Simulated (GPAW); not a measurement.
Set up this calculation in GPAW 26.7.0, as an ASE script.

| Quantity | Value |
| --- | --- |
| Task | relaxation of cell and atoms |
| Functional | PBEsol |
| Potentials or basis | PAW data sets generated in the run's folder for this functional |
| Cutoff | 600 eV |
| Basis | pw |
| k mesh | 11 × 11 × 10 |
| Occupations | fermi-dirac, width 0.05 eV |
| Spin | no spin polarisation |
| Target pressure | 30 GPa |
| Maxiter | 150 |
| Optimizer | BFGS |
| Fmax | 0.02 eV/Å |
| Max steps | 60 |
| Target pressure | 30 GPa |
| Convergence | density=1e-05 forces=0.0001 |

The system is Ge.

```xyz
1
Lattice="1.3971 -2.6005 0.0000 1.3971 2.6005 0.0000 0.0000 0.0000 2.6982" Properties=species:S:1:pos:R:3 pbc="T T T"
Ge    1.3971    0.0000    0.0000
```

This isn't the form of Ge at room conditions, which is diamond.

One way to write it, as run:

run.py

```python
from ase import Atoms
from ase.filters import FrechetCellFilter
from ase.io import write
from ase.optimize import BFGS
from ase.units import GPa
from gpaw import GPAW, PW, setup_paths

setup_paths.insert(0, '.')

atoms = Atoms(['Ge'],
              cell=[[1.397149, -2.600516, 0.0],
                    [1.397149, 2.600516, 0.0],
                    [0.0, 0.0, 2.698231]],
              scaled_positions=[[0.5, 0.5, 0.0]],
              pbc=True)

calc = GPAW(mode=PW(600),
            xc='PBEsol',
            kpts={'size': (11, 11, 10), 'gamma': True},
            occupations={'name': 'fermi-dirac', 'width': 0.05},
            nbands=8,
            convergence={'density': 1e-05, 'forces': 0.0001},
            maxiter=150,
            txt='gpaw.txt')
atoms.calc = calc
opt = BFGS(FrechetCellFilter(atoms, scalar_pressure=30 * GPa), trajectory='relax.traj', logfile='-')
done = opt.run(fmax=0.02, steps=60)
calc.write('gs.gpw')
write('result.traj', atoms)
print('Converged:', done)
print('Cell:', atoms.cell.cellpar().round(4))
print('Volume:', round(atoms.get_volume(), 4))
print(atoms.get_scaled_positions().round(5))
```

Potentials or basis: PAW data sets generated in the run's folder for this functional, pw.

Command:

```bash
$ gpaw-setup -f PBEsol Ge
$ OMP_NUM_THREADS=1 python run.py
```

It gave:

```
Relaxed volume                                         : 14.64 Å³/atom
Relaxed cell                                           : a = 2.665 Å, b = 2.665 Å, c = 2.450 Å, α = 90.00°, β = 90.00°, γ = 122.70°
Space group after relaxing (to 0.05 Å)                 : Cmmm (No. 65)
Energy change on relaxing (the enthalpy is what falls) : +264.0 meV/atom
Ionic steps                                            : 6
Pressure after relaxing                                : 30.0 GPa
Band gap on the k mesh                                 : none (metal or under the smearing width)
```

Caveat: the real-space grid changes only in steps as the cell moves; the volume moved by over 15 % at a fixed basis, so the end points are rough.

It took 87 s on 1 thread of Arm Neoverse V1, with other jobs on the host, peak memory 0.17 GiB.
